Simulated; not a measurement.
# EuCoO3 (Pm-3m): reference runs

How does EuCoO3 come out in PBE? The cell is run as given and disturbed.

Everything below comes from runs of the program. Logs are shortened: lines on timing, memory, paths and dates and some standing lists are left out, and cuts for length are marked.

## Step 1: Starting point

It takes space group Pm-3m (No. 221, cubic). The conventional cell has a = 3.770 Å, b = 3.770 Å, c = 3.770 Å, α = 90.00°, β = 90.00°, γ = 90.00°. Eu (site symmetry m-3m) is surrounded by 12 O at 2.67 Å. Co (site symmetry m-3m) is surrounded by 6 O at 1.89 Å. O (site symmetry 4/mmm) is surrounded by 2 Co at 1.89 Å.

The cell comes from a database or a generator and needn't be the stable form of this composition.

## Step 2: Single point, PBE, collinear spin, ferromagnetic start

File input.yaml:

```yaml
crystal:
  lattice:
    - [3.770115, 0.0, 0.0]
    - [0.0, 3.770115, 0.0]
    - [0.0, 0.0, 3.770115]
  atoms:
    - { symbol: Eu, position: [0.5, 0.5, 0.5], spin: 7.0 }
    - { symbol: Co, position: [0.0, 0.0, 0.0], spin: 2.0 }
    - { symbol: O, position: [0.0, 0.0, 0.5] }
    - { symbol: O, position: [0.0, 0.5, 0.0] }
    - { symbol: O, position: [0.5, 0.0, 0.0] }
hamiltonian:
  xc: pbe
  pseudopotentials: { kind: paw }
magnetization:
  spin_polarized: true
kpoints:
  mp_grid: { grid: [7, 7, 7] }
scf:
  occupations: { method: fermi_dirac, width: 0.05 }
output:
  forces: true
  stress: true
  eigenvalues: true
```

Potentials or basis: built-in PAW.

The run is started by

```console
$ dft run input.yaml --threads 2 --pin off --max-ram 5120MiB --backend cpu --events-out ev --progress --plain --runs-dir out
```

The program printed:

```text
Warning: RAYON_NUM_THREADS=2 ignored (pool sized by the plan → 2); use --threads N
Engine: dft, x86_64-unknown-linux-gnu
Pseudopotentials: kind: paw
Pseudopotential: Eu, paw, valence charge 17, recommended cutoff 420 eV (normal), Eu.paw
Pseudopotential: Co, paw, valence charge 17, recommended cutoff 420 eV (normal), Co.paw
Pseudopotential: O, paw, valence charge 6, recommended cutoff 420 eV (normal), O.paw
Functional definition: PBE
  parameter kappa = 0.804
  parameter beta = 0.06672455060314922
  exchange = pbe_x(kappa = kappa, mu = beta*pi^2/3)
  correlation = pbe_c(beta = beta)
Crystal: 5 atoms, lattice volume = 53.588 Å³
Basis set: ecut = 420 eV, 1021 PW (Γ), exchange–correlation on 54×54×54 points (8 copies of the dense FFT grid, shifted against one another)
Bands: 37, of which v1, the nominal top of the filled ones, is band 26 counted from 1 (25 counted from 0)
Symmetry: 48 space group operations
Space group: Pm-3m (ITA 221), of the structure as read, at distance tolerance 3.8e-5 Å
Magnetic group: BNS 221.92 (UNI 1594), of the structure as read, at distance tolerance 3.8e-5 Å
k-points: 20 of 343
Non-local potential: Eu, projectors of the file, l = 0: 3, l = 1: 2, l = 2: 2, l = 3: 3
Non-local potential: Co, projectors of the file, l = 0: 3, l = 1: 2, l = 2: 3, l = 3: 1
Non-local potential: O, projectors of the file, l = 0: 2, l = 1: 2, l = 2: 1
PAW form: soft (Blöchl's): semilocal exchange-correlation on the pseudo side does not see the compensation charge
PAW one-centre angular grid: Eu, 590 points (default); XC on 64 Gauss nodes
PAW one-centre angular grid: Co, 590 points (default); XC on 64 Gauss nodes
PAW one-centre angular grid: O, 110 points (default); XC on 64 Gauss nodes
Initial density: superposition of atomic densities (chi_scale 0.1, normalization cell, long waves kept (reshape's long-wave potential 0.04 eV rms))
Starting moments: Σ|m| = 9 μB on 2 of 5 sites
Initial wavefunctions: pseudopotential atomic-orbital guess
Functional: x = pbe(κ = 0.804, μ = 0.2195149727645171), c = pbe(β = 0.06672455060314922)
SCF iter   1: F=—  HF=-15597.057970 eV  |F-HF|=—  |Δ(HF+E_count)|=         —  Δρ=1.32e-1 (↑7.96e-2 ↓1.32e-1)  dr2=2.12e1  dr2_m=9.42e-1  M=7.215 μB ∫|m|=7.288 μB  β_m=0.30  ethr=3.10e-3  ⟨swp⟩=6.5  Hψ=5604  notcnv=0  defer=1
Mixer restart at iter 1: flushing history
preconditioner: auto → Kerker (q_TF=auto, 2.715 Å⁻¹)  [metal: Δε(μ)=0.012 eV  Ē_g=12.023 eV  σ=0.050 eV  W_gap=0.06  n_scr=18 (ndim 8)  ℏωp=32.9 eV  f_vac=0.000  D(μ)=13.94/eV (n_scr^D=256)]
spin=Collinear: Kerker preconditioning applied to the charge; magnetization (m = ρ↑ − ρ↓) channel mixes plain (no charge-response kernel on spin).
SCF iter   2: F=—  HF=-15597.696675 eV  |F-HF|=—  |Δ(HF+E_count)|=   6.39e-1  Δρ=5.15e-2 (↑4.10e-2 ↓5.15e-2)  dr2=6.68e0  dr2_m=1.47e-1  M=7.601 μB ∫|m|=7.624 μB  β_m=0.39  ethr=3.10e-3  ⟨swp⟩=3.0  Hψ=3446  notcnv=0  defer=104
SCF iter   3: F=—  HF=-15597.160635 eV  |F-HF|=—  |Δ(HF+E_count)|=   5.36e-1  Δρ=4.95e-2 (↑3.06e-2 ↓4.95e-2)  dr2=2.65e0  dr2_m=5.17e-1  M=7.197 μB ∫|m|=7.295 μB  β_m=0.51  ethr=3.10e-3  ⟨swp⟩=2.9  Hψ=2669  notcnv=0  defer=110
SCF iter   4: F=—  HF=-15596.562503 eV  |F-HF|=—  |Δ(HF+E_count)|=   5.98e-1  Δρ=1.85e-2 (↑1.85e-2 ↓1.16e-2)  dr2=3.97e-1  dr2_m=3.38e-2  M=7.256 μB ∫|m|=7.358 μB  β_m=0.60  ethr=3.10e-3  ⟨swp⟩=2.9  Hψ=2512  notcnv=0  defer=115
SCF iter   5: F=—  HF=-15596.564104 eV  |F-HF|=—  |Δ(HF+E_count)|=   1.60e-3  Δρ=2.52e-2 (↑1.59e-2 ↓2.52e-2)  dr2=3.01e-1  dr2_m=9.08e-2  M=7.563 μB ∫|m|=7.647 μB  β_m=0.80  ethr=7.63e-4  ⟨swp⟩=3.0  Hψ=2764  notcnv=0  defer=116
SCF iter   6: F=—  HF=-15596.847911 eV  |F-HF|=—  |Δ(HF+E_count)|=   2.84e-1  Δρ=1.99e-2 (↑5.46e-3 ↓1.99e-2)  dr2=1.21e-1  dr2_m=5.92e-2  M=7.783 μB ∫|m|=7.861 μB  β_m=0.77  ethr=5.79e-4  ⟨swp⟩=3.1  Hψ=2895  notcnv=0  defer=116
SCF iter   7: F=—  HF=-15596.862616 eV  |F-HF|=—  |Δ(HF+E_count)|=   1.47e-2  Δρ=8.86e-3 (↑8.86e-3 ↓4.19e-3)  dr2=2.14e-2  dr2_m=1.77e-2  M=7.839 μB ∫|m|=7.921 μB  β_m=0.89  ethr=2.32e-4  ⟨swp⟩=2.8  Hψ=3192  notcnv=0  defer=112
SCF iter   8: F=—  HF=-15596.876661 eV  |F-HF|=—  |Δ(HF+E_count)|=   1.40e-2  Δρ=2.06e-3 (↑2.06e-3 ↓1.62e-3)  dr2=4.27e-3  dr2_m=2.27e-4  M=7.878 μB ∫|m|=7.956 μB  β_m=0.84  ethr=4.12e-5  ⟨swp⟩=2.9  Hψ=2849  notcnv=0  defer=112
[... 16 lines left out ...]
SCF iter  23: F=—  HF=-15597.002157 eV  |F-HF|=—  |Δ(HF+E_count)|=   1.11e-6  Δρ=3.00e-5 (↑3.00e-5 ↓8.66e-6)  dr2=2.83e-7  dr2_m=1.38e-7  M=4.740 μB ∫|m|=8.220 μB  β_m=0.98  ethr=5.87e-9  ⟨swp⟩=2.0  Hψ=2537  notcnv=0  defer=113
SCF iter  24: F=—  HF=-15597.002157 eV  |F-HF|=—  |Δ(HF+E_count)|=   3.42e-7  Δρ=2.34e-5 (↑2.34e-5 ↓4.80e-6)  dr2=2.94e-7  dr2_m=4.74e-8  M=4.740 μB ∫|m|=8.220 μB  β_m=0.99  ethr=5.45e-10  ⟨swp⟩=2.0  Hψ=2139  notcnv=0  defer=113
SCF iter  25: F=—  HF=-15597.002157 eV  |F-HF|=—  |Δ(HF+E_count)|=   4.61e-8  Δρ=9.89e-6 (↑9.89e-6 ↓3.23e-6)  dr2=6.55e-8  dr2_m=6.34e-9  M=4.740 μB ∫|m|=8.220 μB  β_m=0.99  ethr=5.45e-10  ⟨swp⟩=2.0  Hψ=2257  notcnv=0  defer=113
SCF iter  26: F=-15597.002157 eV  HF=-15597.002157 eV  |F-HF|=2.08e-8  |Δ(HF+E_count)|=  6.29e-10  Δρ=6.29e-6 (↑6.29e-6 ↓1.42e-6)  dr2=2.05e-8  dr2_m=4.11e-9  M=4.740 μB ∫|m|=8.220 μB  ethr=1.26e-10  ⟨swp⟩=9.5  Hψ=6434  notcnv=0
SCF 1 converged in 26 iterations: F = -15597.002157 eV  dr2 = 2.05e-8
Initial density: read from a saved state, or passed on in memory by an earlier SCF of this step, an earlier step, the calling program or the single point that the run made first
Starting moments: Σ|m| = 9 μB on 2 of 5 sites; this step starts from the density that it was given
Initial wavefunctions: those read from a saved state, or passed on in memory by an earlier step or the calling program
iter 1 solved again at ethr=3.95e-11 eV; its pass at ethr=1.92e-6 eV (dr2=2.05e-8 eV) is discarded
SCF iter   1: F=—  HF=-15597.002157 eV  |F-HF|=—  |Δ(HF+E_count)|=         —  Δρ=6.29e-6 (↑6.29e-6 ↓1.42e-6)  dr2=2.05e-8  dr2_m=4.11e-9  M=4.740 μB ∫|m|=8.220 μB  ethr=3.95e-11  ⟨swp⟩=1.0  Hψ=6762  notcnv=0
preconditioner: auto → Kerker (q_TF=auto, 2.715 Å⁻¹)  [metal: Δε(μ)=0.018 eV  Ē_g=11.806 eV  σ=0.050 eV  W_gap=0.09  n_scr=18 (ndim 8)  ℏωp=32.9 eV  f_vac=0.000  D(μ)=7.74/eV (n_scr^D=122)]
spin=Collinear: Kerker preconditioning applied to the charge; magnetization (m = ρ↑ − ρ↓) channel mixes plain (no charge-response kernel on spin).
SCF iter   2: F=—  HF=-15597.672340 eV  |F-HF|=—  |Δ(HF+E_count)|=   6.70e-1  Δρ=1.03e-1 (↑1.03e-1 ↓2.74e-2)  dr2=8.00e0  dr2_m=9.27e-1  M=4.683 μB ∫|m|=9.320 μB  ethr=1.92e-6  ⟨swp⟩=2.0  Hψ=7484  notcnv=0
SCF iter   3: F=—  HF=-15597.006309 eV  |F-HF|=—  |Δ(HF+E_count)|=   6.66e-1  Δρ=2.36e-2 (↑2.36e-2 ↓4.97e-3)  dr2=3.69e-1  dr2_m=5.41e-2  M=4.494 μB ∫|m|=8.717 μB  ethr=1.92e-6  ⟨swp⟩=1.2  Hψ=4755  notcnv=0
SCF iter   4: F=—  HF=-15597.002856 eV  |F-HF|=—  |Δ(HF+E_count)|=   3.45e-3  Δρ=8.33e-3 (↑8.33e-3 ↓6.93e-4)  dr2=4.17e-2  dr2_m=7.60e-3  M=4.729 μB ∫|m|=8.143 μB  ethr=1.92e-6  ⟨swp⟩=1.0  Hψ=3396  notcnv=0
an SCF towards Hund's moment on open shells that bore less, with the run's symmetry operations kept, reached no lower state that the run goes on to. This is no proof of a minimum
SCF converged after 26 iterations
Magnetization: 4.7399 μB (28.3699 up, 23.6301 down)
Absolute magnetization: 8.2227 μB (∫|ρ↑−ρ↓|, with the PAW one-centre terms)
Spin contamination: 1.6475 ħ² per cell (⟨S²⟩ above its minimum at these occupations)
Per-site moments (μB) at R_I (Å): [(6.331043704098349, 1.0996729764706623), (-1.287303954388485, 0.77758621875), (-0.10869101379316712, 0.77758621875), (-0.10869101379316727, 0.77758621875), (-0.10869101379316709, 0.77758621875)]
Free energy (F): -15597.002157 eV
Harris-Foulkes:  -15597.002157 eV  (|F-HF|=2.08e-8)
Internal energy: -15596.940009 eV  (E = F + TS)
E sigma→0 (E₀):  -15596.971083 eV
Entropy (-TS):   -0.062148 eV (-12.430 meV/atom)
Fermi energy:    14.176955 eV
--- Per-component energies (eV) ---
  E_band       = -194.587651
  E_kinetic    = 1334.538643
  E_local      = -5754.002419  (includes V_loc(G=0)·N_el)
  E_nonlocal   = 1049.243928
  E_hartree    = 2331.925784
  E_xc         = -562.863969
  E_vxc        = -697.442280  (∫ρ·V_xc dr)
  E_paw        = -8360.345654  (= ΣΔE_a)
  E_vpaw       = -790.787238  (= ΣTr[D̂ρ^β])
  E_aug_tail   = 0.007112  (compensation charges beyond the density's cutoff)
  E_ewald      = -5635.443436
  E_smearing   = -0.062148  (= −TS)
  E_closure    = 0.000000  (closes the sum)
  Σ components = -15597.002157   (vs F -15597.002157, Δ=0.00e0)
--- Forces (eV/Å), atoms counted from 1 ---
  atom   1  Eu     0.00000000    -0.00000000     0.00000000
  atom   2  Co    -0.00000000     0.00000000     0.00000000
  atom   3  O      0.00000000    -0.00000000     0.00000000
  atom   4  O      0.00000000    -0.00000000    -0.00000000
  atom   5  O     -0.00000000    -0.00000000     0.00000000
  max |Σ_I F_I| component: 7.05e-29 eV/Å
--- Stress (GPa, compression-positive) ---
        2.154160       0.000000       0.000000
        0.000000       2.154160       0.000000
        0.000000       0.000000       2.154160
  P = ⅓ Tr σ = 2.1542 GPa (21.542 kbar)
--- Band table (eV; the first three rows and the last of 40) ---
  k-point 0 ↑: bands = ["-80.9798", "-44.2682", "-44.2682", "-44.2682", "-26.7392", "-5.2706", "-5.2435", "-5.2435", "-5.2435", "-3.4566", "-3.4566", "8.9367", "8.9367", "8.9367", "11.5098", "11.5098", "11.5098", "12.5400", "12.5400", "12.5400", "12.5983", "12.5983", "12.5983", "13.6361", "13.8400", "13.8400", "13.8400", "14.0400", "14.0400", "14.2115", "14.2115", "14.2115", "16.9941", "16.9941", "19.3635", "19.6866", "19.6866"]
  k-point 1 ↑: bands = ["-80.9799", "-44.2685", "-44.2682", "-44.2682", "-26.7355", "-5.8179", "-5.2331", "-5.2331", "-4.7160", "-3.4456", "-3.3797", "8.6971", "8.9346", "8.9346", "11.1269", "11.1269", "11.3077", "11.8941", "12.2880", "12.2880", "12.5404", "13.1311", "13.1311", "13.6505", "13.7816", "13.8265", "13.8265", "13.9760", "14.1556", "14.2117", "14.2117", "14.6950", "17.3839", "17.4967", "19.6850", "19.9095", "20.0429"]
  k-point 2 ↑: bands = ["-80.9799", "-44.2691", "-44.2681", "-44.2681", "-26.7270", "-6.2894", "-5.2095", "-5.2095", "-4.2346", "-3.4206", "-3.2629", "8.2332", "8.9290", "8.9290", "10.5512", "10.5512", "10.8950", "10.9196", "12.1196", "12.1196", "12.5413", "13.5713", "13.5713", "13.6834", "13.6863", "13.7910", "13.7910", "13.8482", "14.1333", "14.3281", "14.3281", "15.5378", "18.3485", "18.5008", "19.6815", "20.8505", "20.8505"]
  k-point 19 ↓: bands = ["-82.6416", "-45.8884", "-45.8884", "-45.8884", "-23.8044", "-4.3425", "-4.0462", "-4.0462", "-3.3391", "-3.3391", "-3.1014", "6.5359", "7.8071", "7.8071", "8.5324", "8.6609", "8.6609", "12.5932", "12.5932", "12.6949", "13.3374", "13.3696", "13.3696", "16.7924", "16.7924", "18.3215", "18.3215", "18.3305", "18.4007", "18.4007", "18.4411", "18.4488", "19.9120", "19.9822", "19.9822", "22.3808", "22.3808"]
```

Wall time 31 s (2 threads of Intel Xeon at 2.50GHz (Skylake/Cascade Lake), shared host); peak memory 0.56 GiB.

Results:

```yaml
Free_energy: -15597.0022 eV
Pressure: 2.2 GPa
Band_gap_on_the_k_mesh: none (metal or under the smearing width)
Net_moment: 4.74 μB per cell
Absolute_moment: 8.22 μB per cell
Site_moments: Eu +6.33; Co -1.29; O -0.11 μB
```

Caveat: the pressure holds a Pulay correction of +0.8 GPa for the finite cutoff; spin-orbit coupling is left out, which moves the levels of the heavy elements; without U or exact exchange the f levels are misplaced, which can close gaps and shift moments and volumes; the starting moments weren't kept. With open d or f shells a metallic result of PBE can be an artefact of self-interaction; +U or a hybrid may open a gap.

## Step 3: Single point, PBE, collinear spin, ferromagnetic start (atoms moved at random, drawn with an rms of 0.05 Å)

File input.yaml:

```yaml
crystal:
  lattice:
    - [3.770115, 0.0, 0.0]
    - [0.0, 3.770115, 0.0]
    - [0.0, 0.0, 3.770115]
  atoms:
    - { symbol: Eu, position: [0.49437, 0.497654, 0.486821], spin: 7.0 }
    - { symbol: Co, position: [-0.001084, 0.005104, -0.004137], spin: 2.0 }
    - { symbol: O, position: [-0.004249, -0.007442, 0.501858] }
    - { symbol: O, position: [0.010467, 0.497217, -0.005374] }
    - { symbol: O, position: [0.506212, 0.00474, -0.012887] }
hamiltonian:
  xc: pbe
  pseudopotentials: { kind: paw }
magnetization:
  spin_polarized: true
kpoints:
  mp_grid: { grid: [7, 7, 7] }
scf:
  occupations: { method: fermi_dirac, width: 0.05 }
output:
  forces: true
  stress: true
  eigenvalues: true
```

Potentials or basis: built-in PAW.

The run is started by

```console
$ dft run input.yaml --threads 2 --pin off --max-ram 5120MiB --backend cpu --events-out ev --progress --plain --runs-dir out
```

The program printed:

```text
Warning: RAYON_NUM_THREADS=2 ignored (pool sized by the plan → 2); use --threads N
[... 4 set-up lines as earlier in the session ...]
[... 107 lines left out ...]
        0.008979       0.018281       2.329469
  P = ⅓ Tr σ = 2.4294 GPa (24.294 kbar)
--- Band table (eV; the first three rows and the last of 344) ---
  k-point 0 ↑: bands = ["-80.9790", "-44.2712", "-44.2669", "-44.2658", "-26.7357", "-5.3132", "-5.2434", "-5.2415", "-5.2083", "-3.4581", "-3.4518", "8.9288", "8.9335", "8.9345", "11.4656", "11.4895", "11.5051", "12.3216", "12.3897", "12.5264", "12.6013", "12.7472", "12.8177", "13.6409", "13.8379", "13.8432", "13.8449", "14.0547", "14.0818", "14.2141", "14.2202", "14.2235", "16.9969", "17.0157", "19.3559", "19.6923", "19.6942"]
  k-point 1 ↑: bands = ["-80.9791", "-44.2712", "-44.2669", "-44.2661", "-26.7320", "-5.8241", "-5.2356", "-5.2307", "-4.7143", "-3.4467", "-3.3766", "8.6941", "8.9262", "8.9324", "11.0857", "11.1116", "11.3200", "11.8700", "12.1913", "12.2621", "12.6565", "13.1305", "13.1398", "13.6555", "13.7846", "13.8284", "13.8316", "13.9976", "14.1686", "14.2112", "14.2203", "14.7239", "17.3927", "17.4962", "19.6902", "19.8976", "20.0513"]
  k-point 2 ↑: bands = ["-80.9791", "-44.2713", "-44.2670", "-44.2664", "-26.7235", "-6.2956", "-5.2101", "-5.2071", "-4.2335", "-3.4243", "-3.2597", "8.2314", "8.9189", "8.9270", "10.5262", "10.5382", "10.9034", "10.9412", "12.0239", "12.0888", "12.6427", "13.5673", "13.5740", "13.6886", "13.6920", "13.7941", "13.7959", "13.8619", "14.1546", "14.3281", "14.3288", "15.5480", "18.3427", "18.4949", "19.6861", "20.8441", "20.8602"]
  k-point 171 ↓: bands = ["-82.6272", "-45.8787", "-45.8737", "-45.8711", "-23.8376", "-5.6281", "-4.3539", "-3.7100", "-3.1141", "-2.6530", "-2.2213", "7.3946", "8.4980", "8.7261", "8.8436", "9.2145", "10.3045", "11.1506", "11.2919", "11.3918", "12.3419", "13.0999", "13.2230", "13.8421", "15.4238", "18.2333", "18.2747", "18.3110", "18.3566", "18.3859", "18.4402", "18.4556", "20.2695", "20.4843", "21.4528", "21.8629", "22.0533"]
```

Wall time 5.7 min (2 threads of Intel Xeon at 2.50GHz (Skylake/Cascade Lake), shared host); peak memory 2.1 GiB.

What came out:

```
Free energy            : -15596.9784 eV
Pressure               : 2.4 GPa
Largest force          : 0.559 eV/Å
Band gap on the k mesh : none (metal or under the smearing width)
Net moment             : 4.75 μB per cell
Absolute moment        : 8.21 μB per cell
Site moments           : Eu +6.32; Co -1.27; O -0.11 μB
```

Forces on the atoms (eV/Å):
```
Eu   0.054  0.077  0.120
Co   0.233 -0.383  0.145
O    0.094  0.011 -0.551
O    0.012  0.349  0.122
O   -0.393 -0.054  0.164
```

Caveat: the pressure holds a Pulay correction of +0.8 GPa for the finite cutoff; spin-orbit coupling is left out, which moves the levels of the heavy elements; without U or exact exchange the f levels are misplaced, which can close gaps and shift moments and volumes; the starting moments weren't kept. The state reached can hang on the start; a lower one may exist.
